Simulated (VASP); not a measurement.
# TiTe (P6_3/mmc) in VASP: settings compared, part 7 of 14

VASP 6.6.1. Earlier steps stand in the parts before.

## (93) Equation of state, PBEsol, 21.08 Å³/atom

The input, INCAR:

```
PREC = Normal
ENCUT = 550
EDIFF = 1E-6
ISMEAR = 0
SIGMA = 0.05
LREAL = F
LASPH = T
NELM = 100
ALGO = Normal
ISIF = 2
LWAVE = F
LCHARG = F
GGA = PS
ADDGRID = F
```

The input, KPOINTS:

```
Automatic mesh
0
Gamma
  7 7 4
```

The input, POSCAR:

```
TiTe
1.0
    3.8800420780      0.0000000000      0.0000000000
   -1.9400210390      3.3602150073      0.0000000000
    0.0000000000      0.0000000000      6.4664001628
Te Ti
2 2
Direct
    0.6666666667      0.3333333333      0.7500000000
    0.3333333333      0.6666666667      0.2500000000
    0.0000000000      0.0000000000      0.5000000000
    0.0000000000      0.0000000000      0.0000000000
```

Potentials or basis: VASP PAW PBE potentials, release 64 (Te, Ti_sv).

Command:

```
> cat potpaw_PBE.64/Te/POTCAR potpaw_PBE.64/Ti_sv/POTCAR > POTCAR
> mpirun -np 1 vasp_std > vasp.out
```

Wall time 12 s (1 thread of Intel Xeon 6975P-C (Granite Rapids), shared host); peak memory 0.18 GiB.

The run converged, but some of its settings lie outside the range that counts as converged, so its numbers aren't taken as properties of the crystal.

Results:

* Free energy: -26.2315 eV
* Pressure: 0.4 GPa
* Band gap on the k mesh: none (metal or under the smearing width)

Caveat: the PAW data sets were made with another functional, which shifts forces and pressure a little.

## (94) Equation of state, PBEsol, 19.85 Å³/atom

Edit INCAR of step 93 so:

```diff
@@ -1,2 +1,2 @@
-PREC = Normal
+PREC = Accurate
 ENCUT = 550
@@ -5,3 +5,3 @@
 SIGMA = 0.05
-LREAL = F
+LREAL = Auto
 LASPH = T
```

KPOINTS is that of step 93.

The input, POSCAR:

```
TiTe
1.0
    3.8031892657      0.0000000000      0.0000000000
   -1.9015946329      3.2936585195      0.0000000000
    0.0000000000      0.0000000000      6.3383188101
Te Ti
2 2
Direct
    0.6666666667      0.3333333333      0.7500000000
    0.3333333333      0.6666666667      0.2500000000
    0.0000000000      0.0000000000      0.5000000000
    0.0000000000      0.0000000000      0.0000000000
```

Command:

```
> cat potpaw_PBE.64/Te/POTCAR potpaw_PBE.64/Ti_sv/POTCAR > POTCAR
> mpirun -np 1 vasp_std > vasp.out
```

Run time: 32 s. Hardware: 1 thread of Intel Xeon 6975P-C (Granite Rapids), shared host; peak memory 0.21 GiB.

These settings aren't checked as converged: the numbers below hold their error.

What came out:

* Free energy: -26.1214 eV
* Pressure: 7.0 GPa
* Band gap on the k mesh: none (metal or under the smearing width)

Caveat: the PAW data sets were made with another functional, which shifts forces and pressure a little.

## (95) Equation of state, PBEsol, 21.08 Å³/atom

INCAR is that of step 94.

KPOINTS is that of step 94.

The input, POSCAR:

```
TiTe
1.0
    3.8800420780      0.0000000000      0.0000000000
   -1.9400210390      3.3602150073      0.0000000000
    0.0000000000      0.0000000000      6.4664001628
Te Ti
2 2
Direct
    0.6666666667      0.3333333333      0.7500000000
    0.3333333333      0.6666666667      0.2500000000
    0.0000000000      0.0000000000      0.5000000000
    0.0000000000      0.0000000000      0.0000000000
```

Command:

```
> cat potpaw_PBE.64/Te/POTCAR potpaw_PBE.64/Ti_sv/POTCAR > POTCAR
> mpirun -np 1 vasp_std > vasp.out
```

Run time: 33 s. Hardware: 1 thread of Intel Xeon 6975P-C (Granite Rapids), shared host; peak memory 0.21 GiB.

The run converged, but some of its settings lie outside the range that counts as converged, so its numbers aren't taken as properties of the crystal.

What came out:

```
Free energy            : -26.2304 eV
Pressure               : 0.5 GPa
Band gap on the k mesh : none (metal or under the smearing width)
```

Caveat: the PAW data sets were made with another functional, which shifts forces and pressure a little.

## (96) Equation of state, PBEsol, 19.85 Å³/atom

Edit INCAR of step 95 so:

```diff
@@ -2,6 +2,6 @@
 ENCUT = 550
-EDIFF = 1E-6
+EDIFF = 1E-4
 ISMEAR = 0
 SIGMA = 0.05
-LREAL = Auto
+LREAL = F
 LASPH = T
```

KPOINTS is that of step 95.

The input, POSCAR:

```
TiTe
1.0
    3.8031892657      0.0000000000      0.0000000000
   -1.9015946329      3.2936585195      0.0000000000
    0.0000000000      0.0000000000      6.3383188101
Te Ti
2 2
Direct
    0.6666666667      0.3333333333      0.7500000000
    0.3333333333      0.6666666667      0.2500000000
    0.0000000000      0.0000000000      0.5000000000
    0.0000000000      0.0000000000      0.0000000000
```

Potentials or basis: VASP PAW PBE potentials, release 64 (Te, Ti_sv).

Command:

```
> cat potpaw_PBE.64/Te/POTCAR potpaw_PBE.64/Ti_sv/POTCAR > POTCAR
> mpirun -np 1 vasp_std > vasp.out
```

It took 18 s on 1 thread of Intel Xeon 6975P-C (Granite Rapids), shared host; peak memory 0.21 GiB.

These settings aren't checked as converged: the numbers below hold their error.

What came out:

```yaml
Free_energy: -26.1227 eV
Pressure: 7.0 GPa
Band_gap_on_the_k_mesh: none (metal or under the smearing width)
```

Caveat: the PAW data sets were made with another functional, which shifts forces and pressure a little.

## (97) Equation of state, PBEsol, 21.08 Å³/atom

INCAR is that of step 96.

KPOINTS is that of step 96.

The input, POSCAR:

```
TiTe
1.0
    3.8800420780      0.0000000000      0.0000000000
   -1.9400210390      3.3602150073      0.0000000000
    0.0000000000      0.0000000000      6.4664001628
Te Ti
2 2
Direct
    0.6666666667      0.3333333333      0.7500000000
    0.3333333333      0.6666666667      0.2500000000
    0.0000000000      0.0000000000      0.5000000000
    0.0000000000      0.0000000000      0.0000000000
```

Command:

```
> cat potpaw_PBE.64/Te/POTCAR potpaw_PBE.64/Ti_sv/POTCAR > POTCAR
> mpirun -np 1 vasp_std > vasp.out
```

It took 20 s on 1 thread of Intel Xeon 6975P-C (Granite Rapids), shared host; peak memory 0.21 GiB.

These settings aren't checked as converged: the numbers below hold their error.

Results:

| Quantity | Value |
| --- | --- |
| Free energy | -26.2315 eV |
| Pressure | 0.4 GPa |
| Band gap on the k mesh | none (metal or under the smearing width) |

Caveat: the PAW data sets were made with another functional, which shifts forces and pressure a little.

## (98) Equation of state, PBEsol, 19.85 Å³/atom

Edit INCAR of step 97 so:

```diff
@@ -1,4 +1,4 @@
 PREC = Accurate
-ENCUT = 550
-EDIFF = 1E-4
+ENCUT = 450
+EDIFF = 1E-6
 ISMEAR = 0
```

The input, KPOINTS:

```
Automatic mesh
0
Gamma
  8 8 5
```

The input, POSCAR:

```
TiTe
1.0
    3.8031892657      0.0000000000      0.0000000000
   -1.9015946329      3.2936585195      0.0000000000
    0.0000000000      0.0000000000      6.3383188101
Te Ti
2 2
Direct
    0.6666666667      0.3333333333      0.7500000000
    0.3333333333      0.6666666667      0.2500000000
    0.0000000000      0.0000000000      0.5000000000
    0.0000000000      0.0000000000      0.0000000000
```

Command:

```
> cat potpaw_PBE.64/Te/POTCAR potpaw_PBE.64/Ti_sv/POTCAR > POTCAR
> mpirun -np 1 vasp_std > vasp.out
```

Wall time 19 s (1 thread of Intel Xeon 6975P-C (Granite Rapids), shared host); peak memory 0.2 GiB.

The run converged, but some of its settings lie outside the range that counts as converged, so its numbers aren't taken as properties of the crystal.

Results:

- Free energy: -26.1094 eV
- Pressure: 7.0 GPa
- Band gap on the k mesh: none (metal or under the smearing width)

Caveat: the PAW data sets were made with another functional, which shifts forces and pressure a little.

## (99) Equation of state, PBEsol, 21.08 Å³/atom

INCAR is that of step 98.

KPOINTS is that of step 98.

The input, POSCAR:

```
TiTe
1.0
    3.8800420780      0.0000000000      0.0000000000
   -1.9400210390      3.3602150073      0.0000000000
    0.0000000000      0.0000000000      6.4664001628
Te Ti
2 2
Direct
    0.6666666667      0.3333333333      0.7500000000
    0.3333333333      0.6666666667      0.2500000000
    0.0000000000      0.0000000000      0.5000000000
    0.0000000000      0.0000000000      0.0000000000
```

Potentials or basis: VASP PAW PBE potentials, release 64 (Te, Ti_sv).

Command:

```
> cat potpaw_PBE.64/Te/POTCAR potpaw_PBE.64/Ti_sv/POTCAR > POTCAR
> mpirun -np 1 vasp_std > vasp.out
```

Wall time 20 s (1 thread of Intel Xeon 6975P-C (Granite Rapids), shared host); peak memory 0.2 GiB.

These settings aren't checked as converged: the numbers below hold their error.

What came out:

- Free energy: -26.2214 eV
- Pressure: 0.4 GPa
- Band gap on the k mesh: none (metal or under the smearing width)

Caveat: the PAW data sets were made with another functional, which shifts forces and pressure a little.

## (100) Equation of state, PBEsol, 19.85 Å³/atom

Edit INCAR of step 99 so:

```diff
@@ -1,3 +1,3 @@
 PREC = Accurate
-ENCUT = 450
+ENCUT = 700
 EDIFF = 1E-6
```

The input, KPOINTS:

```
Automatic mesh
0
Gamma
  7 7 4
```

The input, POSCAR:

```
TiTe
1.0
    3.8031892657      0.0000000000      0.0000000000
   -1.9015946329      3.2936585195      0.0000000000
    0.0000000000      0.0000000000      6.3383188101
Te Ti
2 2
Direct
    0.6666666667      0.3333333333      0.7500000000
    0.3333333333      0.6666666667      0.2500000000
    0.0000000000      0.0000000000      0.5000000000
    0.0000000000      0.0000000000      0.0000000000
```

Command:

```
> cat potpaw_PBE.64/Te/POTCAR potpaw_PBE.64/Ti_sv/POTCAR > POTCAR
> mpirun -np 1 vasp_std > vasp.out
```

Wall time 30 s (1 thread of Intel Xeon 6975P-C (Granite Rapids), shared host); peak memory 0.27 GiB.

These settings aren't checked as converged: the numbers below hold their error.

What came out:

- Free energy: -26.1239 eV
- Pressure: 7.0 GPa
- Band gap on the k mesh: none (metal or under the smearing width)

Caveat: the PAW data sets were made with another functional, which shifts forces and pressure a little.

## (101) Equation of state, PBEsol, 21.08 Å³/atom

INCAR is that of step 100.

KPOINTS is that of step 100.

The input, POSCAR:

```
TiTe
1.0
    3.8800420780      0.0000000000      0.0000000000
   -1.9400210390      3.3602150073      0.0000000000
    0.0000000000      0.0000000000      6.4664001628
Te Ti
2 2
Direct
    0.6666666667      0.3333333333      0.7500000000
    0.3333333333      0.6666666667      0.2500000000
    0.0000000000      0.0000000000      0.5000000000
    0.0000000000      0.0000000000      0.0000000000
```

Command:

```
> cat potpaw_PBE.64/Te/POTCAR potpaw_PBE.64/Ti_sv/POTCAR > POTCAR
> mpirun -np 1 vasp_std > vasp.out
```

Run time: 31 s. Hardware: 1 thread of Intel Xeon 6975P-C (Granite Rapids), shared host; peak memory 0.27 GiB.

These settings aren't checked as converged: the numbers below hold their error.

What came out:

```
Free energy            : -26.2328 eV
Pressure               : 0.4 GPa
Band gap on the k mesh : none (metal or under the smearing width)
```

Caveat: the PAW data sets were made with another functional, which shifts forces and pressure a little.

## (102) Equation of state, PBEsol, 19.85 Å³/atom

Edit INCAR of step 101 so:

```diff
@@ -1,3 +1,3 @@
 PREC = Accurate
-ENCUT = 700
+ENCUT = 550
 EDIFF = 1E-6
```

The input, KPOINTS:

```
Automatic mesh
0
Gamma
  8 8 5
```

The input, POSCAR:

```
TiTe
1.0
    3.8031892657      0.0000000000      0.0000000000
   -1.9015946329      3.2936585195      0.0000000000
    0.0000000000      0.0000000000      6.3383188101
Te Ti
2 2
Direct
    0.6666666667      0.3333333333      0.7500000000
    0.3333333333      0.6666666667      0.2500000000
    0.0000000000      0.0000000000      0.5000000000
    0.0000000000      0.0000000000      0.0000000000
```

Potentials or basis: VASP PAW PBE potentials, release 64 (Te, Ti_sv).

Command:

```
> cat potpaw_PBE.64/Te/POTCAR potpaw_PBE.64/Ti_sv/POTCAR > POTCAR
> mpirun -np 1 vasp_std > vasp.out
```

Run time: 26 s. Hardware: 1 thread of Intel Xeon 6975P-C (Granite Rapids), shared host; peak memory 0.22 GiB.

The run converged, but some of its settings lie outside the range that counts as converged, so its numbers aren't taken as properties of the crystal.

Results:

| Property | Result |
| --- | --- |
| Free energy | -26.1109 eV |
| Pressure | 7.1 GPa |
| Band gap on the k mesh | none (metal or under the smearing width) |

Caveat: the PAW data sets were made with another functional, which shifts forces and pressure a little.

## (103) Equation of state, PBEsol, 21.08 Å³/atom

INCAR is that of step 102.

KPOINTS is that of step 102.

The input, POSCAR:

```
TiTe
1.0
    3.8800420780      0.0000000000      0.0000000000
   -1.9400210390      3.3602150073      0.0000000000
    0.0000000000      0.0000000000      6.4664001628
Te Ti
2 2
Direct
    0.6666666667      0.3333333333      0.7500000000
    0.3333333333      0.6666666667      0.2500000000
    0.0000000000      0.0000000000      0.5000000000
    0.0000000000      0.0000000000      0.0000000000
```

Command:

```
> cat potpaw_PBE.64/Te/POTCAR potpaw_PBE.64/Ti_sv/POTCAR > POTCAR
> mpirun -np 1 vasp_std > vasp.out
```

Run time: 29 s. Hardware: 1 thread of Intel Xeon 6975P-C (Granite Rapids), shared host; peak memory 0.23 GiB.

The run converged, but some of its settings lie outside the range that counts as converged, so its numbers aren't taken as properties of the crystal.

Results:

* Free energy: -26.2228 eV
* Pressure: 0.4 GPa
* Band gap on the k mesh: none (metal or under the smearing width)

Caveat: the PAW data sets were made with another functional, which shifts forces and pressure a little.

## (104) Equation of state, PBEsol, 19.85 Å³/atom

The input, INCAR:

```
PREC     = Accurate       # precision mode
ENCUT    = 900            # plane-wave cutoff, eV
EDIFF    = 1E-8           # SCF threshold, eV
ISMEAR   = 0              # smearing method
SIGMA    = 0.02           # smearing width, eV
LREAL    = False          # projectors in reciprocal space
LASPH    = True           # aspherical terms in the spheres
NELM     = 100            # most SCF steps
ALGO     = Normal         # electronic algorithm
ISIF     = 2              # what is computed and relaxed
LWAVE    = False          # write WAVECAR
LCHARG   = False          # write CHGCAR
GGA      = PS             # functional
ADDGRID  = False
```

The input, KPOINTS:

```
regular mesh
0
Gamma
  12 12 6
```

The input, POSCAR:

```
TiTe
1.0
    3.8031892657      0.0000000000      0.0000000000
   -1.9015946329      3.2936585195      0.0000000000
    0.0000000000      0.0000000000      6.3383188101
Te Ti
2 2
Direct
    0.6666666667      0.3333333333      0.7500000000
    0.3333333333      0.6666666667      0.2500000000
    0.0000000000      0.0000000000      0.5000000000
    0.0000000000      0.0000000000      0.0000000000
```

Command:

```
> cat potpaw_PBE.64/Te/POTCAR potpaw_PBE.64/Ti_sv/POTCAR > POTCAR
> mpirun -np 1 vasp_std > vasp.out
```

Run time: 3.9 min. Hardware: 1 thread of AMD EPYC 9R14 (Zen 4), shared host; peak memory 0.47 GiB.

It converged, with:

```
Free energy            : -26.1065 eV
Pressure               : 7.2 GPa
Band gap on the k mesh : none (metal or under the smearing width)
```

Caveat: the PAW data sets were made with another functional, which shifts forces and pressure a little.

## (105) Equation of state, PBEsol, 21.08 Å³/atom

INCAR is that of step 104.

KPOINTS is that of step 104.

The input, POSCAR:

```
TiTe
1.0
    3.8800420780      0.0000000000      0.0000000000
   -1.9400210390      3.3602150073      0.0000000000
    0.0000000000      0.0000000000      6.4664001628
Te Ti
2 2
Direct
    0.6666666667      0.3333333333      0.7500000000
    0.3333333333      0.6666666667      0.2500000000
    0.0000000000      0.0000000000      0.5000000000
    0.0000000000      0.0000000000      0.0000000000
```

Potentials or basis: VASP PAW PBE potentials, release 64 (Te, Ti_sv).

Command:

```
> cat potpaw_PBE.64/Te/POTCAR potpaw_PBE.64/Ti_sv/POTCAR > POTCAR
> mpirun -np 1 vasp_std > vasp.out
```

Wall time 4 min (1 thread of AMD EPYC 9R14 (Zen 4), shared host); peak memory 0.49 GiB.

Results (log left out):

```
Free energy            : -26.2191 eV
Pressure               : 0.5 GPa
Band gap on the k mesh : none (metal or under the smearing width)
```

Caveat: the PAW data sets were made with another functional, which shifts forces and pressure a little.

## (106) Equation of state, PBEsol, 19.85 Å³/atom

Edit INCAR of step 105 so:

```diff
@@ -1,6 +1,6 @@
 PREC     = Accurate       # precision mode
-ENCUT    = 900            # plane-wave cutoff, eV
-EDIFF    = 1E-8           # SCF threshold, eV
+ENCUT    = 300            # plane-wave cutoff, eV
+EDIFF    = 1E-6           # SCF threshold, eV
 ISMEAR   = 0              # smearing method
-SIGMA    = 0.02           # smearing width, eV
+SIGMA    = 0.05           # smearing width, eV
 LREAL    = False          # projectors in reciprocal space
```

The input, KPOINTS:

```
regular mesh
0
Gamma
  3 3 2
```

The input, POSCAR:

```
TiTe
1.0
    3.8031892657      0.0000000000      0.0000000000
   -1.9015946329      3.2936585195      0.0000000000
    0.0000000000      0.0000000000      6.3383188101
Te Ti
2 2
Direct
    0.6666666667      0.3333333333      0.7500000000
    0.3333333333      0.6666666667      0.2500000000
    0.0000000000      0.0000000000      0.5000000000
    0.0000000000      0.0000000000      0.0000000000
```

Command:

```
> cat potpaw_PBE.64/Te/POTCAR potpaw_PBE.64/Ti_sv/POTCAR > POTCAR
> mpirun -np 1 vasp_std > vasp.out
```

It took 6.1 s on 1 thread of AMD EPYC 9R14 (Zen 4), shared host; peak memory 0.12 GiB.

These settings aren't checked as converged: the numbers below hold their error.

What came out:

| Quantity | Value |
| --- | --- |
| Free energy | -26.0295 eV |
| Band gap on the k mesh | none (metal or under the smearing width) |

Caveat: the k mesh is coarse (spacing up to 0.64 Å⁻¹), so the values aren't converged; the cutoff is under 1.25 times the usual one of these potentials, so pressure, stress and relaxed cells hold a basis-set (Pulay) error; the PAW data sets were made with another functional, which shifts forces and pressure a little.

## (107) Equation of state, PBEsol, 21.08 Å³/atom

INCAR is that of step 106.

KPOINTS is that of step 106.

The input, POSCAR:

```
TiTe
1.0
    3.8800420780      0.0000000000      0.0000000000
   -1.9400210390      3.3602150073      0.0000000000
    0.0000000000      0.0000000000      6.4664001628
Te Ti
2 2
Direct
    0.6666666667      0.3333333333      0.7500000000
    0.3333333333      0.6666666667      0.2500000000
    0.0000000000      0.0000000000      0.5000000000
    0.0000000000      0.0000000000      0.0000000000
```

Command:

```
> cat potpaw_PBE.64/Te/POTCAR potpaw_PBE.64/Ti_sv/POTCAR > POTCAR
> mpirun -np 1 vasp_std > vasp.out
```

Wall time 6.4 s (1 thread of AMD EPYC 9R14 (Zen 4), shared host); peak memory 0.12 GiB.

The run converged, but some of its settings lie outside the range that counts as converged, so its numbers aren't taken as properties of the crystal.

Results:

```yaml
Free_energy: -26.1603 eV
Band_gap_on_the_k_mesh: none (metal or under the smearing width)
```

Caveat: the k mesh is coarse (spacing up to 0.62 Å⁻¹), so the values aren't converged; the cutoff is under 1.25 times the usual one of these potentials, so pressure, stress and relaxed cells hold a basis-set (Pulay) error; the PAW data sets were made with another functional, which shifts forces and pressure a little.

## (108) Equation of state, PBEsol, 19.85 Å³/atom

Edit INCAR of step 107 so:

```diff
@@ -1,3 +1,3 @@
 PREC     = Accurate       # precision mode
-ENCUT    = 300            # plane-wave cutoff, eV
+ENCUT    = 350            # plane-wave cutoff, eV
 EDIFF    = 1E-6           # SCF threshold, eV
```

KPOINTS is that of step 107.

The input, POSCAR:

```
TiTe
1.0
    3.8031892657      0.0000000000      0.0000000000
   -1.9015946329      3.2936585195      0.0000000000
    0.0000000000      0.0000000000      6.3383188101
Te Ti
2 2
Direct
    0.6666666667      0.3333333333      0.7500000000
    0.3333333333      0.6666666667      0.2500000000
    0.0000000000      0.0000000000      0.5000000000
    0.0000000000      0.0000000000      0.0000000000
```

Potentials or basis: VASP PAW PBE potentials, release 64 (Te, Ti_sv).

Command:

```
> cat potpaw_PBE.64/Te/POTCAR potpaw_PBE.64/Ti_sv/POTCAR > POTCAR
> mpirun -np 1 vasp_std > vasp.out
```

It took 6.6 s on 1 thread of AMD EPYC 9R14 (Zen 4), shared host; peak memory 0.12 GiB.

These settings aren't checked as converged: the numbers below hold their error.

What came out:

| Quantity | Value |
| --- | --- |
| Free energy | -26.0253 eV |
| Pressure | 7.5 GPa |
| Band gap on the k mesh | none (metal or under the smearing width) |

Caveat: the k mesh is coarse (spacing up to 0.64 Å⁻¹), so the values aren't converged; the PAW data sets were made with another functional, which shifts forces and pressure a little.

## (109) Equation of state, PBEsol, 21.08 Å³/atom

INCAR is that of step 108.

KPOINTS is that of step 108.

The input, POSCAR:

```
TiTe
1.0
    3.8800420780      0.0000000000      0.0000000000
   -1.9400210390      3.3602150073      0.0000000000
    0.0000000000      0.0000000000      6.4664001628
Te Ti
2 2
Direct
    0.6666666667      0.3333333333      0.7500000000
    0.3333333333      0.6666666667      0.2500000000
    0.0000000000      0.0000000000      0.5000000000
    0.0000000000      0.0000000000      0.0000000000
```

Command:

```
> cat potpaw_PBE.64/Te/POTCAR potpaw_PBE.64/Ti_sv/POTCAR > POTCAR
> mpirun -np 1 vasp_std > vasp.out
```

It took 6.6 s on 1 thread of AMD EPYC 9R14 (Zen 4), shared host; peak memory 0.12 GiB.

The run converged, but some of its settings lie outside the range that counts as converged, so its numbers aren't taken as properties of the crystal.

Results:

- Free energy: -26.1552 eV
- Pressure: 0.6 GPa
- Band gap on the k mesh: none (metal or under the smearing width)

Caveat: the k mesh is coarse (spacing up to 0.62 Å⁻¹), so the values aren't converged; the PAW data sets were made with another functional, which shifts forces and pressure a little.

(Continued in part 8 of 14.)
